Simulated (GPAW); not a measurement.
SiO2, 12 atoms in the cell. It takes space group Ama2 (No. 40, orthorhombic). The conventional cell has a = 8.277 Å, b = 8.809 Å, c = 4.962 Å, α = 90.00°, β = 90.00°, γ = 90.00°. Si (site symmetry 1) has 4 O at 1.61 Å as nearest neighbours. O (site symmetry 1) is surrounded by 2 Si at 1.61 Å. O (site symmetry 2) is surrounded by 2 Si at 1.61 Å. O (site symmetry m) is surrounded by 2 Si at 1.61 Å. The cell comes from a database or a generator and needn't be the stable form of this composition.

- Program: GPAW 26.7.0
- Task: single point
- Functional: PBE
- Potentials or basis: GPAW PAW data sets (gpaw-data 1.2.1)
- Cutoff: 650 eV
- Basis: pw
- k mesh: 2 × 3 × 3
- Occupations: fermi-dirac, width 0.05 eV
- Spin: no spin polarisation
- Maxiter: 120
- Convergence: default

Potentials or basis: GPAW PAW data sets (gpaw-data 1.2.1), pw.

Launch:

```bash
$ OMP_NUM_THREADS=1 python run.py
```

Hardware: 1 thread of Arm Neoverse V1, with other jobs on the host.

Problem. How long does it take, and how much memory?

Solution. Run time: 70 s on 1 thread of Arm Neoverse V1 (shared host), peak memory 0.29 GiB. Counts: scf iterations 9, plane waves 6820, bands 56, k points 8.
